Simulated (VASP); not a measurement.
Runs of VASP 6.6.1 on ZrAl3. Symmetry: Pm-3m, No. 221, cubic system. Conventional cell: a = 4.082 Å, b = 4.082 Å, c = 4.082 Å, α = 90.00°, β = 90.00°, γ = 90.00°. Zr (site symmetry m-3m) is surrounded by 12 Al at 2.89 Å. Al (site symmetry 4/mmm) has 4 Zr at 2.89 Å and 8 Al at 2.89 Å as nearest neighbours. The cell comes from a database or a generator and needn't be the stable form of this composition.

```csv
cell,gap on the mesh (eV),pressure (GPa)
"Pm-3m, 17.0 Å³/atom",none,-0.5
"Pm-3m, 15.64 Å³/atom",none,(a)
"Pm-3m, 19.04 Å³/atom",none,-10.1
"Pm-3m, 18.36 Å³/atom",none,-7.5
```

Alike in all rows: task single point; level PBEsol; potentials or basis VASP PAW PBE potentials, release 64 (Zr_sv, Al); no spin polarisation; k mesh 6 × 6 × 6; cutoff (eV) 520; smearing methfessel-paxton 0.05 eV.

Problem. Fill in the values left out.

Solution. (a) 10.0.

Caveats: the PAW data sets were made with another functional, which shifts forces and pressure a little.

A k mesh can miss the band edges, and the runs leave out spin-orbit coupling on Zr.

A gap of «none» marks a metal or a gap under the smearing width.

Cost: 4 timed runs behind this (PBEsol single point; inputs of 4 atoms) took 15 to 33 s of wall time each, on one MPI rank of Intel Xeon 6975P-C (Granite Rapids). Launch command: `mpirun -np 1 vasp_std > vasp.out`. The hosts were shared with other jobs, which can slow a run.
